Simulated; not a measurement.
Runs of the program on CuO. The structure is tetragonal, space group P4/mmm (No. 123). Conventional cell: a = 4.161 Å, b = 4.161 Å, c = 3.888 Å, α = 90.00°, β = 90.00°, γ = 90.00°. Around Cu (site symmetry mmm) lie 4 O at 1.94 to 2.08 Å. Around Cu (site symmetry 4/mmm) lie 6 O at 1.94 to 2.08 Å. O (site symmetry 4/mmm) has 6 Cu at 1.94 to 2.08 Å as nearest neighbours. O (site symmetry mmm) is surrounded by 4 Cu at 1.94 to 2.08 Å. Measurements of this composition are mostly on another form, of space group No. 15.

| task | level | cell | k mesh | cutoff (eV) | points for each segment of the path | gap on the mesh (eV) | pressure (GPa) | relaxed volume (Å³/atom) |
| --- | --- | --- | --- | --- | --- | --- | --- | --- |
| density of states | PBEsol | as given | 6 × 6 × 6 | 420 | - | none | (a) | - |
| band structure | r2SCAN | as given | 7 × 7 × 7 | 500 | 14 | none | -4.8 | - |
| relaxation of cell and atoms | r2SCAN | relaxed | 7 × 7 × 7 | 500 | - | none | 0.0 | (b) |
| band structure | LDA | as given | 7 × 7 × 7 | 420 | 14 | none | -11.5 | - |
| relaxation of cell and atoms | LDA | relaxed | 7 × 7 × 7 | 420 | - | none | 0.0 | 10.37 |

Alike in all rows: potentials or basis built-in PAW; no spin polarisation; smearing fermi-dirac 0.05 eV.

Q: Estimate the missing entries.

A: (a) -5.4; (b) 10.87.

Caveats: an odd number of electrons without spin polarisation forces a metal; a magnetic or distorted state may lie lower; the run has no spin polarisation; semilocal functionals often make such compounds metallic where correlation or magnetic order opens a gap, which also shifts bond lengths; the PAW data sets come from PBE, with cores solved anew for the run's functional, which leaves a small shift of forces and pressure; the plane-wave basis is chosen anew once the cell has moved, so the energies of steps on either side of that aren't comparable (some runs); the density of states is complete only up to the lowest level of the last band computed (some runs).

A gap of «none» marks a metal or a gap under the smearing width.

Timing: 5 timed runs behind this (inputs of 6 atoms) needed 7.9 to 42 s of wall time each (median 18 s), on 2 threads of Intel Xeon Platinum 8259CL (Skylake/Cascade Lake). For example: LDA band structure, 13 s; r2SCAN band structure, 18 s; LDA cell relaxation, 33 s; r2SCAN cell relaxation, 42 s. Launch command: `dft run input.yaml --threads 2 --pin off --max-ram 5632MiB --backend cpu --events-out ev --progress --plain --runs-dir out`. This isn't a like-for-like benchmark. The hosts were shared, so the times are rough. The program was a development build.
